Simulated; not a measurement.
A 6-atom cell of Ba₂PdO₃ started from a crystallographic database, relaxed with r2SCAN. It is orthorhombic, Immm (No. 71); conventional cell a = 3.848 Å, b = 4.101 Å, c = 13.308 Å, 17.51 Å³ an atom. Ba has 7 O at 2.66–2.81 Å; Pd has 4 O at 2.05–2.06 Å; O has 2 Pd at 2.05 Å and 4 Ba at 2.73 Å; O has 1 Pd at 2.06 Å and 5 Ba at 2.66–2.81 Å.

```cif
data_structure
_symmetry_space_group_name_H-M 'Immm'
_symmetry_Int_Tables_number 71
_cell_length_a 3.8485
_cell_length_b 4.1015
_cell_length_c 13.3083
_cell_angle_alpha 90.000
_cell_angle_beta 90.000
_cell_angle_gamma 90.000
_cell_volume 210.06
loop_
_atom_site_label
_atom_site_type_symbol
_atom_site_symmetry_multiplicity
_atom_site_Wyckoff_symbol
_atom_site_fract_x
_atom_site_fract_y
_atom_site_fract_z
_atom_site_occupancy
Ba1 Ba 4 i 0.00000 0.00000 0.64540 1
Pd1 Pd 2 a 0.00000 0.00000 0.00000 1
O1 O 2 d 0.00000 0.50000 0.00000 1
O2 O 4 i 0.00000 0.00000 0.84537 1
```

The questions ask for values computed with an electronic-structure code on this geometry. The values are computed, non-magnetic, and not measurements.

(1) Is there a gap with r2SCAN, and of what kind?

(2) What does LDA give for the gap (10×10×10 mesh)?

(3) Estimate the gap with PBE+SOC on 10×10×10.

(4) How does the gap change from r2SCAN to HSE06 (6×6×6)?

Answers

(1) With r2SCAN the valence top lies at T and the conduction bottom at X, 0.29 eV higher; the smallest vertical gap, at X, is 0.81 eV.

(2) LDA gives no gap: the lowest nominally empty band dips 0.17 eV below the top of the last filled one (its bottom at X, the top at T), so the cell is a metal or semimetal at this level.

(3) With PBE+SOC the bands overlap by 0.05 eV (counted from 1, band 56 peaks at T and band 57 bottoms out at X): no gap. Spin-orbit coupling itself accounts for +0.02 eV.

(4) The HSE06 gap is indirect, 1.68 eV (T to X), below the direct gap of 2.13 eV at X. The gap differs by +1.39 eV from r2SCAN's.

Only the levels marked +SOC include spin-orbit coupling.

Timing: 7 timed runs behind this (inputs of 6 atoms) needed 21 s to 2.8 min of wall time each (median 42 s), on 2 threads of AMD EPYC 7R13 (Zen 3), plus one NVIDIA H100 GPU for 2 of the runs. Among them: LDA single point, 21 s on 2 threads; PBE band structure, 26 s on 2 threads; r2SCAN single point, 42 s on 2 threads; PBE relaxation, 96 s on 2 threads; r2SCAN relaxation, 1.8 min on 2 threads; HSE06 single point, 2.8 min on one NVIDIA H100 GPU, with 2 threads. The times give a sense of scale, and aren't a controlled comparison. The hosts were shared with other jobs. The program was a development build.
